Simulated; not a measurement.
# Au2S: response to biaxial strain in the a-b plane

One table from this session's results is given with a row withheld; the runs are named, their logs left out.

Program: an electronic-structure code. Level of theory: DFT PBEsol, scalar-relativistic, plane waves, PAW. These are calculated values, not measurements.

3 further runs of the same task are left out: 3 set aside as unsound or not needed.

## The structure to begin with

Symmetry: Pn-3m, No. 224, cubic system. The conventional cell has a = 5.237 Å, b = 5.237 Å, c = 5.237 Å, α = 90.00°, β = 90.00°, γ = 90.00°. S (site symmetry -43m) is surrounded by 4 Au at 2.27 Å. Au (site symmetry -3m) has 2 S at 2.27 Å in its first shell of neighbours.

As a file:

```cif
data_structure
_symmetry_space_group_name_H-M 'P 1'
_symmetry_Int_Tables_number 1
_cell_length_a 5.2368
_cell_length_b 5.2368
_cell_length_c 5.2368
_cell_angle_alpha 90.000
_cell_angle_beta 90.000
_cell_angle_gamma 90.000
_cell_volume 143.61
loop_
_atom_site_label
_atom_site_type_symbol
_atom_site_fract_x
_atom_site_fract_y
_atom_site_fract_z
_atom_site_occupancy
S1 S 0.00000 0.00000 0.00000 1
S2 S 0.50000 0.50000 0.50000 1
Au1 Au 0.25000 0.25000 0.25000 1
Au2 Au 0.25000 0.75000 0.75000 1
Au3 Au 0.75000 0.75000 0.25000 1
Au4 Au 0.75000 0.25000 0.75000 1
```

It is the result of an earlier relaxation at this level (volume 23.94 Å³/atom; gap on the mesh: 1.91 eV).

The unstrained cell was computed beforehand with the same settings: E(σ→0) = -53798.1407 eV for 6 atoms, gap 1.91 eV over the zone.

The first run:

Input file input.yaml:

```yaml
crystal:
  lattice:
    - [5.1844235285, 0.0, 0.0]
    - [0.0, 5.1844235285, 0.0]
    - [0.0, 0.0, 5.2682121916]
  atoms:
    - { symbol: S, position: [0.0, 0.0, 0.0] }
    - { symbol: S, position: [0.5, 0.5, 0.5] }
    - { symbol: Au, position: [0.25, 0.25, 0.25] }
    - { symbol: Au, position: [0.25, 0.75, 0.75] }
    - { symbol: Au, position: [0.75, 0.75, 0.25] }
    - { symbol: Au, position: [0.75, 0.25, 0.75] }
basis:
  ecutwfc: 420
kpoints:
  mp_grid: { grid: [6, 6, 6] }
hamiltonian:
  xc: pbesol
scf:
  occupations: { method: gaussian, width: 0.02 }
output:
  forces: true
  stress: true
  eigenvalues: true
relax:
  adjacent_minimum: "off"
  f_tol: 0.008
  max_steps: 40
  cell: { stress_tol: 0.015, fix: [a, b, gamma] }
```

The run is started by

```sh
dft run input.yaml --threads 1 --pin off --max-ram 2560MiB --backend cpu --events-out ev --progress --plain --runs-dir out
```

Among the steps run: At -1.0 %; The gap over the whole zone at -1.0 %; At +1.0 %; Seeking the band edges at +1.0 %; Strain -2.0 %; The gap over the whole zone at -2.0 %; At +2.0 %; The gap over the whole zone at +2.0 %; Strain -3.0 %; Seeking the band edges at -3.0 %; The cell strained by +3.0 %; Seeking the band edges at +3.0 %.

One table of the session follows, with a row left open; its other results are not shown here.

Lengths are those of the vectors of the cell that was run; stresses in GPa:

| strain (%) | ΔE (meV/atom) | a (Å) | b (Å) | c (Å) |
| --- | --- | --- | --- | --- |
| -3.0 | 1.8 | 5.080 | 5.080 | 5.527 |
| -2.0 | 0.9 | 5.132 | 5.132 | 5.431 |
| -1.0 | 0.2 | 5.184 | 5.184 | 5.333 |
| +0.0 | 0.0 | 5.237 | 5.237 | 5.237 |
| +1.0 | ? | ? | ? | ? |
| +2.0 | 1.1 | 5.342 | 5.342 | 5.040 |
| +3.0 | 2.6 | 5.394 | 5.394 | 4.942 |

Q: Estimate the row for strain (%) = +1.0 from the others.

Worked estimate for «ΔE (meV/atom)». A straight line through the neighbours (0.0, 0.0) and (2.0, 1.1) gives 0.0 + (1.1 − 0.0) × (1.0 − 0.0) / (2.0 − 0.0) = 0.6; a parabola fitted to 4 rows on both sides gives 0.3.

**Answer.** ΔE (meV/atom): 0.3; a (Å): 5.289; b (Å): 5.289; c (Å): 5.138. In «ΔE (meV/atom)» the line misses by +0.3 and the parabola by 0.0.

ΔE is over the unstrained cell. Stress in GPa, positive in compression, on the Cartesian axes of the input.

Timing: 15 timed runs behind this (inputs of 6 atoms) needed 6.2 to 86 s of wall time each (median 48 s), on one thread of Arm Neoverse V1 or Arm Neoverse V2. For example: PBEsol single point, 6.2 s; PBEsol cell relaxation (7 runs), 24 to 86 s each. Each time covers all that its run computed. The hosts were shared with other jobs. The program was a development build.
